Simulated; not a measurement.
GdCu2:

```
CELL_PARAMETERS angstrom
-2.15172 3.44116 3.63666
2.15172 -3.44116 3.63666
2.15172 3.44116 -3.63666
ATOMIC_POSITIONS crystal
Gd 0.29336 0.04336 0.25000
Gd 0.70664 0.95664 0.75000
Cu 0.28102 0.33501 0.94601
Cu 0.71898 0.66499 0.05399
Cu 0.11100 0.66499 0.44601
Cu 0.88900 0.33501 0.55399
```

The cell is a database's computed one.

* Program: an electronic-structure code
* Task: relaxation of cell and atoms
* Functional: PBEsol
* Potentials or basis: built-in PAW
* Cutoff: 420 eV (not typed: the program's choice for these potentials)
* k mesh: 7 × 7 × 7
* Occupations: fermi-dirac, width 0.05 eV
* Spin: collinear spin, ferromagnetic start
* Starting moments: [7.0, 7.0, 0.6, 0.6, 0.6, 0.6] μB

At the start: volume 17.95 Å³/atom.

Q: Where does the relaxation end?

A: It ends after 6 steps and the volume is 17.38 Å³/atom (-3.2 %); space group Imma (No. 74, to 0.05 Å); moment 14.35 μB per cell.

The path:
```csv
step,energy change (eV),largest force (eV/Å),volume (Å³)
1,0.0000,0.0453,107.71
2,-0.0248,0.0967,103.54
3,-0.0293,0.0288,104.37
4,-0.0296,0.0160,104.38
5,-0.0299,0.0015,104.30
6,-0.0286,0.0015,104.30
```

Final structure:
```xyz
6
Lattice="-2.1356 3.3832 3.6089 2.1356 -3.3832 3.6089 2.1356 3.3832 -3.6089" Properties=species:S:1:pos:R:3 pbc="T T T"
Gd    0.0000    1.6916    0.3209
Gd    2.1356    1.6916    3.2880
Cu    2.1356    3.0108   -1.1892
Cu    0.0000    0.3724    4.7980
Cu    2.1356   -0.3724    1.1892
Cu    0.0000    3.7557    2.4197
```

Caveat: the plane-wave basis is chosen anew once the cell has moved, so the energies of steps on either side of that aren't comparable; without U or exact exchange the f levels are misplaced, which can close gaps and shift moments and volumes; the PAW data sets come from PBE, with cores solved anew for the run's functional, which leaves a small shift of forces and pressure.

Time and hardware: a run of the PBEsol cell relaxation behind this (6 atoms in its input) took 5.5 min (wall time) on one thread of Intel Xeon at 2.3 GHz, with a peak memory of 1 GiB. Command: `dft run input.yaml --threads 1 --pin off --max-ram 3584MiB --backend cpu --events-out ev --progress --plain --runs-dir out`. The host was shared, and the program was a development build.
